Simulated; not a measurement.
# SiO2 with Br replacing O: field gradients at two levels of theory

Cell: a supercell of SiO2 (quartz type, P3_121) built from a COD entry, with the ions relaxed around the defect (PBE).

```cif
data_structure
_symmetry_space_group_name_H-M 'P 1'
_symmetry_Int_Tables_number 1
_cell_length_a 8.5144
_cell_length_b 8.5144
_cell_length_c 10.8182
_cell_angle_alpha 90.000
_cell_angle_beta 90.000
_cell_angle_gamma 120.000
_cell_volume 679.20
loop_
_atom_site_label
_atom_site_type_symbol
_atom_site_fract_x
_atom_site_fract_y
_atom_site_fract_z
_atom_site_occupancy
Si1 Si 0.17337 0.82153 0.16684 1
Si2 Si 0.18598 0.80447 0.67796 1
Si3 Si 0.51929 0.49148 0.16499 1
Si4 Si 0.51047 0.49056 0.66984 1
Si5 Si 0.84633 0.16586 0.15328 1
Si6 Si 0.83422 0.14954 0.66700 1
Si7 Si 0.18014 0.39777 0.30943 1
Si8 Si 0.16966 0.35273 0.83346 1
Si9 Si 0.51927 0.02022 0.32733 1
Si10 Si 0.51017 0.02057 0.84316 1
Si11 Si 0.84194 0.68266 0.33649 1
Si12 Si 0.84790 0.70112 0.82975 1
Si13 Si 0.30240 0.15406 0.00065 1
Si14 Si 0.34906 0.14133 0.51081 1
Si15 Si 0.65920 0.83265 0.00123 1
Si16 Si 0.63543 0.81322 0.49978 1
Si17 Si 0.97262 0.49390 0.99674 1
Si18 Si 0.97304 0.48733 0.50572 1
Br19 Br 0.10653 0.15936 0.44305 1
O20 O 0.17357 0.22617 0.94438 1
O21 O 0.51241 0.88917 0.43869 1
O22 O 0.53040 0.91331 0.96046 1
O23 O 0.84725 0.56461 0.45329 1
O24 O 0.85344 0.57831 0.94259 1
O25 O 0.43000 0.28765 0.11127 1
O26 O 0.45033 0.28835 0.61576 1
O27 O 0.79941 0.96662 0.10646 1
O28 O 0.76074 0.94701 0.61062 1
O29 O 0.10129 0.61941 0.11043 1
O30 O 0.09891 0.60127 0.62205 1
O31 O 0.39088 0.50206 0.27660 1
O32 O 0.37218 0.47679 0.77712 1
O33 O 0.72154 0.14567 0.27238 1
O34 O 0.70062 0.15132 0.77305 1
O35 O 0.04332 0.81261 0.28046 1
O36 O 0.04807 0.82606 0.77018 1
O37 O 0.17350 0.95380 0.05889 1
O38 O 0.22738 0.93819 0.55893 1
O39 O 0.53484 0.63045 0.05731 1
O40 O 0.50380 0.61191 0.55582 1
O41 O 0.82927 0.29035 0.04659 1
O42 O 0.84502 0.27944 0.55109 1
O43 O 0.46504 0.16344 0.38901 1
O44 O 0.42844 0.14614 0.89038 1
O45 O 0.76285 0.80766 0.38957 1
O46 O 0.77438 0.83092 0.88216 1
O47 O 0.10892 0.50689 0.38998 1
O48 O 0.10127 0.48587 0.88879 1
O49 O 0.37753 0.89814 0.22063 1
O50 O 0.37635 0.86488 0.74551 1
O51 O 0.71299 0.54782 0.22773 1
O52 O 0.71354 0.56929 0.72220 1
O53 O 0.05870 0.27536 0.19721 1
O54 O 0.03477 0.22269 0.72490 1
```

Atoms are numbered from 1 in the order listed; like atoms form one site, named after its first atom.

First run. Method: Kohn–Sham DFT, PBE, plane waves and PAW, scalar-relativistic, 420 eV cutoff, Γ-centred 3×3×2 k-points, Fermi–Dirac smearing 0.01 eV, cell charge +1.

| site | atom | V_zz (10²¹ V/m²) | η |
| --- | --- | --- | --- |
| Si3 | 3 | 1.74 | 0.50 |
| Si7 | 7 | 7.10 | 0.20 |
| Si8 | 8 | 0.63 | 0.64 |
| Si11 | 11 | 0.87 | 0.48 |
| Si14 | 14 | 6.55 | 0.15 |
| Br | 19 | -39.0 | 0.68 |
| O24 | 24 | 9.21 | 0.27 |
| O25 | 25 | 9.58 | 0.19 |
| O33 | 33 | 9.21 | 0.27 |
| O34 | 34 | 9.41 | 0.19 |
| O36 | 36 | 9.11 | 0.29 |
| O40 | 40 | 9.07 | 0.35 |
| O50 | 50 | 8.89 | 0.36 |
| O53 | 53 | 9.00 | 0.28 |

Second run. The same atoms and settings, except that the functional is r2SCAN and the cutoff is 500 eV.

Q: What does the second run give?

A: 

```tsv
site	atom	V_zz	η	change of V_zz
Si3	3	1.76	0.48	+0.02
Si7	7	7.27	0.19	+0.17
Si8	8	0.61	0.63	-0.02
Si11	11	0.85	0.52	-0.02
Si14	14	6.72	0.15	+0.17
Br	19	-38.1	0.69	+0.99
O24	24	9.07	0.27	-0.14
O25	25	9.44	0.19	-0.14
O33	33	9.06	0.28	-0.15
O34	34	9.27	0.19	-0.14
O36	36	8.97	0.29	-0.14
O40	40	8.93	0.35	-0.14
O50	50	8.75	0.37	-0.14
O53	53	8.95	0.29	-0.05
```

The largest change of V_zz is on Br, from -39.0 to -38.1. In per cent, |V_zz| changes by -4 to +2 on Si, -3 on Br, -2 to -1 on O (all sites that start above 0.5). The table leaves out 40 of the 54 sites, with |V_zz| up to 9.70; their tensors move by 0.14 at most along any direction. The statements above cover all sites.

The defect repeats with the cell of 54 atoms, so it feels its images: sites between two images don't show the values beside a lone defect, and zeros or small values of η there can come from the images' arrangement. O and Si carry a gradient in the pure host already, so the values there aren't the defect's effect alone. A uniform background compensates the cell's charge.

Run times: of two timed runs behind this (inputs of 54 atoms), the shorter needed 4.6 min of wall time and the longer 11 min, on 4 threads of Arm Neoverse N1. Launch command: `dft run input.yaml --threads 4 --pin off --max-ram 8192MiB --backend cpu --events-out ev --progress --plain --runs-dir out`. The machines were shared, so the times are rough. The program was a development build.
